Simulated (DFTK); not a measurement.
## Sc under changes of volume

One of the cells (23.086 Å³/atom); the others are scaled copies at fixed shape and fractional positions:

```
Sc
1.0
     0.00000    2.26000    2.26000
     2.26000    0.00000    2.26000
     2.26000    2.26000    0.00000
Sc
1
Direct
  0.00000 0.00000 0.00000
```

This isn't the form of Sc at room conditions, which is hcp.

| Item | Value |
| --- | --- |
| Program | DFTK 0.8.2 |
| Functional | PBE |
| Potentials or basis | dojo.nc.sr.pbe.v0_4_1.standard.upf (PBE) |
| Cutoff | 1061 eV |
| k mesh | 10 × 10 × 10 |
| Occupations | fermi-dirac, width 0.05 eV |
| Spin | no spin polarisation |

| volume (Å³/atom) | energy over the lowest point (meV/atom) | pressure (GPa) |
| --- | --- | --- |
| 21.701 | ? | ? |
| 22.163 | 46.51 | 6.5 |
| 22.625 | 29.82 | 5.1 |
| 23.086 | 17.12 | 3.8 |
| 23.548 | 8.10 | 2.6 |
| 24.010 | 2.49 | 1.4 |
| 24.472 | 0.00 | 0.4 |

What does the run at 21.701 Å³/atom give?

Energy over the lowest point 67.48 meV/atom; pressure 8.1 GPa.

Worked out: A Birch-Murnaghan fit of order 3 (a polynomial in V^(-2/3)) to the other rows has its minimum at 24.63 Å³/atom, just outside them, with B0 = V·E''(V) = 52 GPa and B' = 3.2. It gives 67.55 meV/atom at 21.701 Å³/atom, against the run's 67.48, and -dE/dV = 8.1 GPa, against 8.1.

Energies are extrapolated to zero smearing.

Caveats: the minimum lies near or beyond the end of the volumes run.

Time and hardware: 7 timed runs behind this (PBE single point) needed 26 to 33 s of wall time each (median 26 s), on one thread of Intel Xeon Platinum 8375C (Ice Lake). Launch command: `julia --threads=1 run.jl`. The hosts were shared, so the times are rough.
